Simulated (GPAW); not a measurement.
The system is TiCo.

```xyz
2
Lattice="2.9861 0.0000 0.0000 0.0000 2.9861 0.0000 0.0000 0.0000 2.9861" Properties=species:S:1:pos:R:3 pbc="T T T"
Co    1.4931    1.4931    1.4931
Ti    0.0000    0.0000    0.0000
```

The cell comes from a database or a generator and needn't be the stable form of this composition.

- Program: GPAW 26.7.0
- Task: relaxation of cell and atoms
- Functional: PBEsol
- Dispersion: D3
- Potentials or basis: PAW data sets generated in the run's folder for this functional
- Cutoff: 600 eV
- Basis: pw
- k mesh: 9 × 9 × 9
- Occupations: fermi-dirac, width 0.05 eV
- Spin: collinear spin, ferromagnetic start
- Starting moments: [2.0, 1.0] μB

At the start: pressure -13.5 GPa; volume 13.31 Å³/atom.

Task: How do energy, volume and symmetry change on relaxing?

Result: Over 4 steps the energy falls by 39.2 meV/atom and the volume is 12.30 Å³/atom (-7.6 %); space group Pm-3m (No. 221, to 0.05 Å); moment 0.55 μB per cell.

The path:
| step | energy change (eV) | largest force (eV/Å) | pressure (GPa) | volume (Å³) |
| --- | --- | --- | --- | --- |
| 1 | 0.0000 | 0.0000 | -13.55 | 26.63 |
| 2 | -0.0426 | 0.0000 | -9.97 | 25.99 |
| 3 | -0.0764 | 0.0000 | 1.31 | 24.44 |
| 4 | -0.0783 | 0.0000 | -0.09 | 24.61 |

Final structure:
```
CELL_PARAMETERS angstrom
2.90860 0.00000 0.00000
0.00000 2.90860 0.00000
0.00000 0.00000 2.90860
ATOMIC_POSITIONS crystal
Co 0.50000 0.50000 0.50000
Ti 0.00000 0.00000 0.00000
```

Caveat: each step starts from the last one's moments, so a moment once lost doesn't come back; the real-space grid changes only in steps as the cell moves; pairwise dispersion overbinds metals, which lowers pressure and volume.

Time and hardware: the PBEsol+D3 cell relaxation behind this (2 atoms in its input) took 7.2 min of wall time on one thread of Intel Xeon at 2.5 GHz (Skylake/Cascade Lake). The host was shared, so the time is rough.
